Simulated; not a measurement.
MoP2: a faulty run and its cure

The input below was meant for crystalline MoP2, with PBE, plane waves and PAW.

```yaml
crystal:
  lattice:
    - [0.8369972944, -2.9625859701, 0.0]
    - [0.8369972944, 2.9625859701, 0.0]
    - [0.0, 0.0, 2.6429337111]
  atoms:
    - { symbol: Mo, position: [0.90647496, 0.09352504, 0.49906604] }
    - { symbol: Mo, position: [0.09352504, 0.90647496, 0.99906604] }
    - { symbol: P, position: [0.5691203, 0.4308797, 0.38022744] }
    - { symbol: P, position: [0.4308797, 0.5691203, 0.88022744] }
    - { symbol: P, position: [0.29964667, 0.70035333, 0.19570753] }
    - { symbol: P, position: [0.70035333, 0.29964667, 0.69570753] }
basis:
  ecutwfc: 420
kpoints:
  mp_grid: { grid: [12, 12, 8] }
hamiltonian:
  xc: pbe
scf:
  occupations: { method: gaussian, width: 0.1 }
  max_iter: 89
output:
  forces: true
  stress: true
  eigenvalues: true
```

Command:

```bash
dft run input.yaml --threads 1 --pin off --max-ram 2560MiB --backend cpu --events-out ev --progress --plain --runs-dir out
```

Output, shortened (HF is the Harris–Foulkes energy, dr2 the density residual in eV):

```text
Pseudopotential: Mo, paw, valence charge 14, recommended cutoff 420 eV (normal)
Pseudopotential: P, paw, valence charge 5, recommended cutoff 420 eV (normal)
Crystal: 6 atoms, lattice volume = 13.107 Å³
Basis set: ecut = 420 eV, 251 PW (Γ), exchange–correlation on 48×48×36 points (8 copies of the dense FFT grid, shifted against one another)
Bands: 30, of which v1, the nominal top of the filled ones, is band 24 counted from 1 (23 counted from 0)
Symmetry: 4 space group operations
Space group: Cmc21 (ITA 36), of the structure as read, at distance tolerance 2.4e-5 Å
k-points: 215 of 1152 (time reversal used)
Initial density: superposition of atomic densities, corrected by the library's trained network
SCF iter   1: HF=-14099.497947 eV  Δρ=5.86e0  dr2=4.71e3
SCF iter   2: HF=-14149.135527 eV  Δρ=5.49e0  dr2=5.87e3
SCF iter   3: HF=-12300.944036 eV  Δρ=8.45e-1  dr2=3.35e1
SCF iter   4: HF=-12287.705933 eV  Δρ=2.21e-1  dr2=2.24e0
   ...
SCF iter   8: HF=-12287.018011 eV  Δρ=4.66e-4  dr2=1.55e-5
SCF iter   9: HF=-12287.018042 eV  Δρ=7.02e-5  dr2=2.57e-7
SCF iter  10: F=-12287.018046 eV  HF=-12287.018046 eV  Δρ=1.27e-5  dr2=1.17e-8
SCF 1 converged in 10 iterations: F = -12287.018046 eV  dr2 = 1.17e-8
  Residual-converged pass: ⟨swp⟩=1.2  max |occ|·‖R‖ = 4.7e-6 eV (tolerance 6.7e-6 eV) dr2=1.17e-8  dr2_onsite=2.23e-9  max |Δocc| = 2.3e-9
SCF converged after 10 iterations
Free energy (F): -12287.018046 eV
E sigma→0 (E₀):  -12287.015313 eV
Entropy (-TS):   -0.005465 eV (-0.911 meV/atom)
Fermi energy:    97.843388 eV
--- Forces (eV/Å), atoms counted from 1 ---
  atom   1  Mo    -0.00000000    33.67161980    -0.65121768
  atom   2  Mo     0.00000000   -33.67161980    -0.65121768
  atom   3  P      0.00000000   -22.57232235   -22.89479876
  atom   4  P      0.00000000    22.57232235   -22.89479876
  atom   5  P     -0.00000000    97.65143479    23.54600678
  atom   6  P      0.00000000   -97.65143479    23.54600678
--- Stress (GPa, compression-positive) ---
    12364.088146      -0.000000      -0.000000
       -0.000000   13237.899665       0.000000
       -0.000000       0.000000   13544.729866
  P = ⅓ Tr σ = 13048.9059 GPa (130489.059 kbar)
```

Question: The run converged, but its numbers aren't those of the intended crystal and state. Why?

Answer: The fault is lattice vectors converted from bohr twice. Every length is 0.529 of its true value, so the cell is crushed to 15 % of its volume. The cure is the vectors in angstrom.

Mended input, as a difference (which also takes the iteration limit of the reference run):

```diff
 crystal:
   lattice:
-    - [0.8369972944, -2.9625859701, 0.0]
-    - [0.8369972944, 2.9625859701, 0.0]
-    - [0.0, 0.0, 2.6429337111]
+    - [1.5816962839, -5.5984783355, 0.0]
+    - [1.5816962839, 5.5984783355, 0.0]
+    - [0.0, 0.0, 4.99442287]
 scf:
-  max_iter: 89
```

The mended run converges, with a pressure of 1.33 GPa, no gap. The faulty run's energy lay 109 eV per atom higher.

Time of the mended run: 51 s on 1 thread of Intel(R) Xeon(R) Processor @ 2.70GHz (shared host), peak memory 0.68 GiB.